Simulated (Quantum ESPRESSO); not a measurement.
**Nb: equation of state with LDA**

The system is Nb.

```xyz
1
Lattice="0.0000 2.1150 2.1150 2.1150 0.0000 2.1150 2.1150 2.1150 0.0000" Properties=species:S:1:pos:R:3 pbc="T T T"
Nb    0.0000    0.0000    0.0000
```

This isn't the form of Nb at room conditions, which is bcc.

```yaml
Program: Quantum ESPRESSO 7.5
Task: equation of state
Functional: LDA
Potentials_or_basis: GBRV 1.5 LDA
Cutoff: 612 eV
Density_cutoff: 4898 eV
k_mesh: 11 × 11 × 11
Occupations: fermi-dirac, width 0.05 eV
Spin: no spin polarisation
Form_of_the_LDA_correlation: PZ81
Mixing_beta: 0.5
Most_SCF_iterations: 120
SCF_threshold: 2e-10 Ry
```

The equilibrium volume is 17.68 Å³/atom (rough: see the caveat). The bulk modulus is 185 GPa (rough).

Energy against volume, from the lowest point:
```tsv
volume (Å³/atom)	energy (meV/atom)
17.786	0.00
18.165	7.04
18.543	22.35
18.922	44.98
19.300	74.37
19.679	109.76
20.057	150.62
```

All runs of the series together: 24 s on 2 threads of Intel(R) Xeon(R) 6975P-C (Granite Rapids), with other jobs on the host.

Caveat: the minimum lies near or beyond the end of the volumes run.
